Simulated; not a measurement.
Is this structure of ThSi2Pt2 stable?

Atoms and cell were relaxed at zero pressure (5.1 % in volume from the start). The relaxed cell:

```
Si Pt Th
1.0
     0.00000    4.26833    0.00000
     4.26833    0.00000    0.00000
     2.13416    2.13416   -4.98319
Si Pt Th
2 2 1
Direct
  0.38042 0.38042 0.23917
  0.61958 0.61958 0.76083
  0.75000 0.25000 0.50000
  0.25000 0.75000 0.50000
  0.00000 0.00000 0.00000
```

Space group I4/mmm (No. 139); conventional cell a = 4.268 Å, b = 4.268 Å, c = 9.966 Å, α = 90.00°, β = 90.00°, γ = 90.00°.

Method: PBE, PAW datasets, plane waves to 420 eV, 7×7×7 Γ-centred mesh, fermi-dirac occupations of width 0.100 eV. Spin: none; no U, no spin-orbit coupling.

Task: What is its formation energy?

Result: -1.024 eV an atom at 0 K against the elements' lowest computed crystals and the free molecules of gases, with no empirical correction.

Task: Does it lie on the convex hull?

Result: Against the table of rival phases, relaxed alike, its height over the hull falls in the band under 25 meV an atom.

The start was: a database entry at a slightly scaled volume.

Caveats: differences under 20 meV an atom lie within the error of meshes and cutoff; no moments were allowed, so a magnetic state may lie lower; the relaxation keeps the start's symmetry, so a distorted cell may lie lower; no spin-orbit coupling, which can move compounds of heavy elements by tens of meV.

The run behind this (5 atoms in its input) needed 37 s of wall time on 2 threads of Arm Neoverse V2. The command was `dft run input.yaml --threads 2 --pin off --max-ram 3584MiB --backend cpu --events-out ev --progress --plain --runs-dir out`. The host was shared, so the time is rough. The program was a development build.
